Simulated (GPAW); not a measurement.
Al2Cu (Khatyrkite):

```
Cu Al
1.0
    -3.03350    3.03350    2.43850
     3.03350   -3.03350    2.43850
     3.03350    3.03350   -2.43850
Cu Al
2 4
Cartesian
  0.0000 0.0000 1.2192
  0.0000 0.0000 3.6578
  0.9592 2.0743 0.0000
  -0.9592 2.0743 2.4385
  2.0743 0.9592 2.4385
  3.9927 0.9592 0.0000
```

```yaml
Program: GPAW 26.7.0
Task: relaxation of cell and atoms
Functional: PBEsol
Dispersion: D3(BJ)
Potentials_or_basis: PAW data sets generated in the run's folder for this functional
Cutoff: 600 eV
Basis: pw
k_mesh: 5 × 5 × 5
Occupations: fermi-dirac, width 0.05 eV
Spin: no spin polarisation
```

At the start: pressure -7.1 GPa; volume 14.96 Å³/atom.

Question: How do energy, volume and symmetry change on relaxing?

Answer: Over 10 steps the energy falls by 28.0 meV/atom and the volume is 13.95 Å³/atom (-6.8 %); space group I4/mcm (No. 140, to 0.05 Å).

Step by step:
```csv
step,energy change (eV),largest force (eV/Å),pressure (GPa),volume (Å³)
1,0.0000,0.0993,-7.13,89.76
2,-0.0204,0.0866,-6.72,89.33
3,-0.1581,0.1510,0.93,83.16
4,-0.1609,0.1041,-0.11,83.85
5,-0.1619,0.0885,-0.14,83.86
6,-0.1663,0.0264,0.11,83.64
7,-0.1665,0.0252,0.18,83.59
8,-0.1674,0.0137,0.33,83.50
9,-0.1679,0.0052,0.27,83.55
10,-0.1682,0.0005,0.08,83.69
```

Final structure:
```
Cu Al
1.0
    -2.98738    2.98738    2.34428
     2.98738   -2.98738    2.34428
     2.98738    2.98738   -2.34428
Cu Al
2 4
Direct
  0.25000 0.25000 0.00000
  0.75000 0.75000 0.00000
  0.34171 0.15829 0.50000
  0.84171 0.34171 0.18343
  0.65829 0.84171 0.50000
  0.15829 0.65829 0.81657
```

Caveat: with this Cu data set, volumes or pressures lay over 1.5 % or 2 GPa off other programs in two to four cells of ten; the real-space grid changes only in steps as the cell moves; pairwise dispersion overbinds metals, which lowers pressure and volume.

Timing: the PBEsol+D3(BJ) cell relaxation behind this (6 atoms in its input) took 5.8 min on one thread of Arm Neoverse V2. The host was shared with other jobs, which can slow a run.
